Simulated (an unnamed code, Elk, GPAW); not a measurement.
## Programs and potentials compared: the equilibrium volume of 10 crystals

The same calculation (PBEsol, Γ-centred k mesh with a spacing near 0.25 Å⁻¹, Fermi-Dirac smearing of 0.05 eV, no spin-orbit coupling) was run on each cell with:

- A: unnamed-code LAPW, all-electron LAPW, scalar-relativistic
- B: GPAW, PAW data sets generated for this functional, cutoff 600 eV
- C: Elk, APW+lo, large basis, all-electron

Volumes are energy minima over scaled cells at fixed shape and fractions. Among the elements in a form other than the usual one at room conditions: Pt, Au, Ta, Pb. Not every cell is the stable form of its formula. Spin polarisation and spin-orbit coupling are off unless named.

| crystal | A (Å³/atom) | B (Å³/atom) | C (Å³/atom) |
| --- | --- | --- | --- |
| AuCu (P4/mmm, 2 atoms) | 14.205 | 14.436 | 14.202 |
| Ti3Si (Fm-3m) | 14.968 | 15.044 | 14.971 |
| Pt (P6_3/mmc, 2 atoms) | 15.155 | 15.144 | 15.158 |
| TaRu (Cmmm, 2 atoms) | 15.554 | 15.569 | 15.554 |
| AuAl (Pm-3m) | 16.016 | 16.108 | 16.026 |
| TiAu (P-6m2, 2 atoms) | 16.636 | 16.795 | 16.637 |
| AuAg (P-6m2, 2 atoms) | 16.858 | 17.015 | 16.852 |
| Au (Cmcm, 2 atoms) | 17.065 | 17.349 | 17.066 |
| Ta (P6_3/mmc, 2 atoms) | 18.095 | 18.122 | 18.094 |
| Pb (P6_3/mmc, 2 atoms) | 29.977 | 29.779 | 30.007 |

Against the mean of the all-electron results, the mean absolute deviation is B 0.73 %. The largest single deviation is +1.66 %, for Au in B. The figures use the values as printed. The all-electron reference has errors of its own basis, so a deviation may be partly its. Meshes of this size aren't converged for metals, which the comparison doesn't need. The functional is the same throughout, so these differences measure potentials, basis sets and numerical settings.

The two all-electron codes agree closely on every crystal, so the visible scatter belongs to B. Its volumes are too large in all five gold-containing cells, most of all in elemental Au, which points to the gold data set as the main source. Gold is fairly stiff, so a shift of +1.66 % implies a real error in the pressure rather than a shallow energy minimum. The filled 5d shell overlaps between neighbours and mixes with 6s, so a small fault in the 5d scattering or in the frozen core would probably act directly on the volume. Pt and Ta are reproduced much better, which argues against a general failure for 5d metals.

Gold alone doesn't account for everything: AuCu deviates almost as much as pure Au despite being half copper, and Ti3Si also expands without any gold. Pb goes the other way, and its soft lattice probably magnifies a small pressure error. Separating the partners' contributions would need elemental Cu, Ti, Al and Ag cells.

Wall-clock times: PBEsol equation of state in the unnamed code (10 runs, 2 to 4 atoms), 56 s to 8.4 min each on 1 to 2 threads. They ran on various AMD EPYC, Arm Neoverse and Intel Xeon processors. The hosts were shared, so the times are rough. The unnamed code was a development build.
